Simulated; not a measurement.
GaAs (P6_3mc) from a database structure, relaxed with r2SCAN, was run in a PAW code under altered settings. All numbers are computed, without spin polarisation but where a row says otherwise.

```
CELL_PARAMETERS angstrom
3.99491 0.00000 0.00000
-1.99745 3.45969 0.00000
0.00000 0.00000 6.58303
ATOMIC_POSITIONS crystal
Ga 0.33333 0.66667 0.00005
Ga 0.66667 0.33333 0.50005
As 0.33333 0.66667 0.37395
As 0.66667 0.33333 0.87395
```

The base run's other keys:
```yaml
kpoints:
  mp_grid: { grid: [6, 6, 2] }
hamiltonian:
  xc: hse06
scf:
  occupations: { method: fixed }
  n_extra_bands: 5
```

It takes 18 iterations with 1763 plane waves at 420 eV and 14 k points, and leaves a mean stress of +0.55 GPa. The gap over this mesh is 1.358 eV. It ran on 4 threads of Intel(R) Xeon(R) Platinum 8488C (Sapphire Rapids), with other jobs on the host.

Outcomes, with energy and stress as changes against the base:
```tsv
setting	outcome	ΔF (meV/atom)	Δ mean stress (GPa)	gap on the mesh (eV)	iterations	wall time
PBE hybrid, exx coeff 0.1, omega 0.5 1/Å	converged	–	+1.6	0.664	15	24 s
PBE hybrid, exx coeff 0.75, omega 0.1 1/Å	converged	–	-4.0	4.045	28	40 s
scf.exx.singularity: wigner_seitz	converged	0.0	0.0	1.358	18	32 s
scf.occupations: gaussian 0.5	converged	-0.1	0.0	1.356	26	34 s
```
A dash marks a value that wasn't obtained or can't be compared. Stress is positive in compression. The base took 31 s. The base's mesh is coarse for a hybrid, so its own values aren't converged.

- PBE hybrid, exx coeff 0.1, omega 0.5 1/Å. That is 10 % exact exchange, screened with ω = 0.5 1/Å, against HSE06's 25 % screened at 0.208 1/Å. The mean stress moves by +1.6 GPa and the gap on the mesh by -0.694 eV (to 0.664). Totals of different functionals aren't comparable.
- PBE hybrid, exx coeff 0.75, omega 0.1 1/Å. That is 75 % exact exchange, screened with ω = 0.1 1/Å, against HSE06's 25 % screened at 0.208 1/Å. The mean stress moves by -4.0 GPa and the gap on the mesh by +2.686 eV (to 4.045). Totals of different functionals aren't comparable. The program warns that on this mesh the truncation of the exchange isn't bounded, so part of the change can be an error of the mesh.

Within 1 meV an atom, 0.1 GPa and 0.005 eV of the base stay: scf.exx.singularity: wigner_seitz; scf.occupations: gaussian 0.5.

The runs are scalar-relativistic, without spin-orbit coupling.

The stress of a hybrid is loosely converged in these runs.

The meshes of the hybrids are coarse, so their gaps aren't converged to the digits shown.
